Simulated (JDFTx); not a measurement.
The system is BaC2.

```xyz
3
Lattice="-2.2035 2.2035 3.6345 2.2035 -2.2035 3.6345 2.2035 2.2035 -3.6345" Properties=species:S:1:pos:R:3 pbc="T T T"
Ba    0.0000    0.0000    0.0000
C     0.0000    0.0000    3.0020
C     0.0000    0.0000    4.2670
```

The cell comes from a database or a generator and needn't be the stable form of this composition.

* Program: JDFTx 1.7.0 (patched build)
* Task: relaxation of cell and atoms
* Functional: PBEsol
* Potentials or basis: PseudoDojo-SR-PBEsol-0.4.1-standard with smoothed tails
* Cutoff: 1116 eV
* Density cutoff: 8925 eV
* k mesh: 7 × 7 × 7
* Occupations: fermi-dirac, width 0.05 eV
* Spin: no spin polarisation

At the start: pressure -2.0 GPa; volume 23.53 Å³/atom.

Problem. Where does the relaxation end?

Solution. Over 14 steps the energy falls by 7.6 meV/atom and the volume is 22.38 Å³/atom (-4.9 %); space group I4/mmm (No. 139, to 0.05 Å).

The path:
```csv
step,energy change (eV),largest force (eV/Å),pressure (GPa),volume (Å³)
1,0.0000,0.0833,-1.96,70.59
2,-0.0038,0.1752,-2.00,70.26
3,-0.0038,0.1751,-2.00,70.26
4,-0.0052,0.1468,-1.67,70.15
5,-0.0057,0.0538,-1.73,70.11
6,-0.0087,0.0512,-1.66,69.83
7,-0.0099,0.0558,-1.50,69.71
8,-0.0157,0.1452,-1.01,69.01
9,-0.0201,0.2470,-0.40,68.16
10,-0.0223,0.2038,0.30,67.04
11,-0.0228,0.0480,0.10,66.96
12,-0.0229,0.0698,-0.01,67.08
13,-0.0229,0.0815,-0.07,67.15
14,-0.0229,0.0817,-0.07,67.15
```

Final structure:
```cif
data_structure
_symmetry_space_group_name_H-M 'P 1'
_symmetry_Int_Tables_number 1
_cell_length_a 4.7152
_cell_length_b 4.7152
_cell_length_c 4.7152
_cell_angle_alpha 125.388
_cell_angle_beta 125.388
_cell_angle_gamma 80.897
_cell_volume 67.15
loop_
_atom_site_label
_atom_site_type_symbol
_atom_site_fract_x
_atom_site_fract_y
_atom_site_fract_z
_atom_site_occupancy
Ba1 Ba 0.00000 0.00000 0.00000 1
C1 C 0.41187 0.41187 0.00000 1
C2 C 0.58813 0.58813 0.00000 1
```

Caveat: this release of the barium file is off; the relaxation stopped with some force or stress left.

Run time: the PBEsol cell relaxation behind this (3 atoms in its input) took 22 min (wall time) on 2 threads of Arm Neoverse V1. The command was `jdftx -c 2 -i BaC2.in -o BaC2.out`. The host was shared with other jobs.
